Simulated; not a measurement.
NaCN under changes of volume

One of the cells (16.645 Å³/atom); the others are scaled copies at fixed shape and fractional positions:

```xyz
3
Lattice="-1.8428 2.8052 2.4149 1.8428 -2.8052 2.4149 1.8428 2.8052 -2.4149" Properties=species:S:1:pos:R:3 pbc="T T T"
Na    0.0000    0.0000    0.0551
N     1.8428    0.0000    1.7988
C     0.0000    2.8052    0.5609
```

The cell comes from a database or a generator and needn't be the stable form of this composition.

```yaml
Program: an electronic-structure code
Functional: PBE
Potentials_or_basis: built-in PAW
Cutoff: "420 eV (not typed: the program's choice for these potentials)"
k_mesh: 9 × 9 × 9
Occupations: fermi-dirac, width 0.05 eV
Spin: no spin polarisation
```

```csv
volume (Å³/atom),energy over the lowest point (meV/atom),pressure (GPa),gap on the mesh (eV),largest force (eV/Å)
15.646,14.20,4.8,5.46,2.376
15.979,6.05,3.0,5.41,1.476
16.312,?,?,?,?
16.645,0.00,0.0,5.32,0.219
16.978,1.47,-1.4,5.27,0.963
17.311,5.58,-2.6,5.23,1.662
17.644,12.08,-3.7,5.18,2.318
```

What does the run at 16.312 Å³/atom give?

Energy over the lowest point 1.43 meV/atom; pressure 1.4 GPa; gap on the mesh 5.36 eV; largest force 0.634 eV/Å.

Worked out: A Birch-Murnaghan fit of order 3 (a polynomial in V^(-2/3)) to the other rows has its minimum at 16.64 Å³/atom with B0 = V·E''(V) = 70 GPa and B' = 3.8 at fixed shape and positions, which overstates the stiffness. It gives 1.43 meV/atom at 16.312 Å³/atom, against the run's 1.43, and -dE/dV = 1.4 GPa, against 1.4. A straight line through the other rows of the gap, of slope -2.31 eV per unit of ln V, gives 5.36 eV, against the run's 5.36.

Energies are extrapolated to zero smearing.

Caveats: odd divisions of the mesh miss points on the zone boundary, where band edges often lie, so the gap on the mesh can be too wide; forces of over 1 eV/Å show positions far from the minimum, so gaps and moduli don't describe the material at rest (some runs).

A mesh can miss the band edges.

Run times: 7 timed runs behind this (PBE single point; inputs of 3 atoms) needed 5.9 to 9.2 s of wall time each (median 6.4 s), on 2 threads of Intel Xeon at 2.5 GHz (Skylake/Cascade Lake). Launch command: `dft run input.yaml --threads 2 --pin off --max-ram 5120MiB --backend cpu --events-out ev --progress --plain --runs-dir out`. The hosts were shared, so the times are rough. The program was a development build.
